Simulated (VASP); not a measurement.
A run of VASP 6.6.1:

File run.py:

```python
from ase import Atoms
from ase.calculators.vasp import Vasp
from ase.dft.bandgap import bandgap

atoms = Atoms(
    ['Au', 'Ho'],
    cell=[[3.541, 0.0, 0.0], [0.0, 3.541, 0.0], [0.0, 0.0, 3.541]],
    scaled_positions=[[0.0, 0.0, 0.0], [0.5, 0.5, 0.5]],
    pbc=True,
)
atoms.set_initial_magnetic_moments([0.0, 4.0])
calc = Vasp(
    directory='calc',
    xc='lda',
    pp='PBE',
    setups='materialsproject',
    prec='Accurate',
    encut=520,
    ediff=1e-06,
    ismear=0,
    sigma=0.05,
    lreal=False,
    lasph=True,
    nelm=150,
    algo='Fast',
    isif=2,
    lwave=False,
    lcharg=False,
    ispin=2,
    lorbit=11,
    lmaxmix=6,
    kpts=[8, 8, 8],
    gamma=True,
)
atoms.calc = calc

print('energy (eV):', atoms.get_potential_energy())
print('free energy (eV):', atoms.get_potential_energy(force_consistent=True))
print('forces (eV/A):')
print(atoms.get_forces())
print('stress (eV/A^3, Voigt):', atoms.get_stress())
print('Fermi level (eV):', calc.get_fermi_level())
print('moment (muB):', atoms.get_magnetic_moment())
print('site moments (muB):', atoms.get_magnetic_moments())
gap, top, bottom = bandgap(calc)
print('band gap (eV):', gap, 'from (spin, k, band)', top, 'to', bottom)
```

Potentials or basis: VASP PAW PBE potentials, release 64 (Au, Ho_3), 4f in core.

Command:

```console
$ python run.py
```

Hardware: 1 thread of Intel(R) Xeon(R) Platinum 8559C (Emerald Rapids) (shared host).

Task: Estimate the wall time of this run.

Result: Wall time 38 s on 1 thread of Intel(R) Xeon(R) Platinum 8559C (Emerald Rapids), with other jobs on the host, peak memory 0.19 GiB. Counts: scf iterations 14, k points 35.
